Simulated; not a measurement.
WO2: how the energy converges with the cutoff

WO2, P4_2/mnm, a = 4.860 Å, c = 2.770 Å. The structure is a COD entry; whether it is the stable form wasn't checked. The program: PBE, PAW, cutoff varied, Γ-centred 8×8×12 mesh on 6 atoms, Gaussian smearing 0.10 eV; no spin polarisation. Single points at one geometry, the cutoff alone changed; ΔE is the energy at zero smearing over the run at 850 eV (runs within 0.3 meV/atom of it are left out). The runs up to 380 eV lie under the cutoff recommended for these PAW datasets.

| cutoff (eV) | ΔE (meV/atom) |
| --- | --- |
| 150 | 20259.23 |
| 200 | 5320.79 |
| 250 | 1340.88 |
| 300 | 315.76 |
| 350 | 62.48 |
| 380 | 21.35 |
| 420 | 4.82 |
| 460 | 1.52 |
| 520 | 1.02 |
| 600 | ? |

Assume ΔE falls exponentially with the cutoff, fit y = ln ΔE against x, the cutoff in eV, to the other rows, and predict the missing value.

y = 9.916, 8.579, 7.201, 5.755, 4.135, 3.061, 1.573, 0.419, 0.020. Means x = 336.7, y = 4.5177; Σ(Δx)² = 120200, ΣΔxΔy = -3484; the slope is their ratio. y = 14.28 − 0.02899 x, a factor of ten per 79 eV. At 600 eV this gives ΔE = 0.04 meV/atom. The run gave 0.57, a ratio of 0.07. Between neighbouring rows the decay runs from a factor of ten per 62 eV to one per 346 eV, so one exponential is only a rough guide.

Timing: 12 of the runs behind this (PBE single point; inputs of 6 atoms) took 5.7 to 50 s of wall time each (median 12 s), on one thread of AMD EPYC 7R43 (Zen 3) or Intel Xeon Platinum 8259CL (Skylake/Cascade Lake). The hosts were shared, so the times are rough. The program was a development build.
